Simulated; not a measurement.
SrN2, one cell by several methods

```
Sr N
1.0
    -1.90552    1.90552    3.14503
     1.90552   -1.90552    3.14503
     1.90552    1.90552   -3.14503
Sr N
1 2
Direct
  0.00000 0.00000 0.00000
  0.59929 0.59929 0.00000
  0.40071 0.40071 0.00000
```

Atom numbers follow the list: Sr1, N2, N3.

Conventional cell: a = 3.811 Å, b = 3.811 Å, c = 6.290 Å, α = 90.00°, β = 90.00°, γ = 90.00°. Sr (atom 1) is surrounded by 10 N at 2.52 to 2.77 Å. N (atom 2) has 1 N at 1.25 Å as nearest neighbours.

The cell is the one relaxed in the Materials Project (mp-10564), not relaxed further here; entries there can be hypothetical.

All numbers are computed: DFT, PBE, PAW with the program's default frozen-core files, scalar-relativistic; DFT, PBE, all-electron PAW with datasets made for the crystal, scalar-relativistic; DFT, PBE, all-electron LAPW, scalar-relativistic.

For PAW: a Γ-centred 12×12×12 k mesh, Fermi–Dirac smearing of 0.08 eV, cutoff 420 eV, no spin polarisation. The crystal-made all-electron datasets (AE datasets) take a cutoff of 920 eV at this cell. LAPW targets a basis error of 1 meV/atom. The runs share mesh, smearing and spin set-up. Plane-wave (PAW) pressures include the program's estimate of the Pulay term.

Stress and pressure are positive in compression.

No spin–orbit coupling: at heavy atoms the gradients can be off by tens of per cent for that reason.

In a metal, gradients converge slowly with the k mesh: the values move by tens of per cent from one mesh to another, at times in sign, so only the comparison on one mesh counts.

Levels count from the Fermi level.

```json
{"quantity": "pressure (GPa)", "PAW": "1.19", "AE datasets": "1.17", "LAPW": "1.17"}
{"quantity": "stress xx (GPa)", "PAW": "1.43", "AE datasets": "1.45", "LAPW": "1.46"}
{"quantity": "stress zz (GPa)", "PAW": "0.70", "AE datasets": "0.61", "LAPW": "0.61"}
{"quantity": "force on N2, z (eV/Å)", "PAW": "0.094", "AE datasets": "0.079", "LAPW": "0.078"}
{"quantity": "highest filled level at N (eV)", "PAW": "-0.072", "AE datasets": "-0.072", "LAPW": "-0.072"}
{"quantity": "lowest empty level at N (eV)", "PAW": "0.568", "AE datasets": "0.568", "LAPW": "0.568"}
{"quantity": "highest filled level at X (eV)", "PAW": "-2.613", "AE datasets": "-2.614", "LAPW": "-2.614"}
{"quantity": "lowest empty level at X (eV)", "PAW": "0.980", "AE datasets": "0.983", "LAPW": "0.983"}
{"quantity": "highest filled level at M (eV)", "PAW": "-5.947", "AE datasets": "-5.943", "LAPW": "-5.943"}
{"quantity": "lowest empty level at M (eV)", "PAW": "0.627", "AE datasets": "0.627", "LAPW": "0.627"}
{"quantity": "field gradient Vzz at Sr1 (10²¹ V/m²)", "PAW": "-10.42", "AE datasets": "-10.23", "LAPW": "–"}
{"quantity": "field gradient Vzz at N2 (10²¹ V/m²)", "PAW": "-1.01", "AE datasets": "-1.26", "LAPW": "–"}
```

PAW's pressure differs from the LAPW value by about 0.01 GPa or less.

Time and hardware: 3 timed runs behind this (inputs of 3 atoms) needed 27 s to 3.9 min of wall time each, on one thread (processor not recorded). The program was a development build.
